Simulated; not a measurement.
**Alloying Sn with Ge**

All numbers below come from an electronic-structure code, DFT PBEsol, scalar-relativistic, plane waves, PAW. Run with 420 eV cutoff, 10×10×8 k-mesh, Gaussian smearing of 0.10 eV, no spin polarisation.

The relaxed crystal:

```
Sn
1.0
     3.27035    3.27035    0.00000
    -3.27035    3.27035    0.00000
     0.00000    0.00000    6.54070
Sn
4
Direct
  0.50000 0.50000 0.50000
  0.00000 0.00000 0.00000
  0.50000 0.00000 0.25000
  0.00000 0.50000 0.75000
```

Ge takes some of the 4 Sn sites (atoms counted from 1 in the order above); cell and atoms are relaxed within the symmetry of each ordered start. The mixing energy is per mixed site over the two end members in this structure and cell, which needn't be the stable phases, so a gain doesn't show that the mixture is stable. These are small ordered cells, not random alloys.

```csv
x(Ge),sites with Ge,ΔH_mix (meV/site),V (Å³/atom),excess V (%),space group
0.000,none,0.0,34.98,0.00,Fd-3m (227)
0.250,2,35.6,31.77,-0.55,P-4m2 (115)
0.500,3 4,30.0,28.65,-0.93,F-43m (216)
0.500,1 4,61.6,28.67,-0.85,Pmma (51)
0.750,1 2 3,42.7,25.71,-0.68,P-4m2 (115)
1.000,all,0.0,22.85,0.00,Fd-3m (227)
```

Cost: 6 runs of about 18 core-minutes in all, on Arm Neoverse V1 (shared hosts).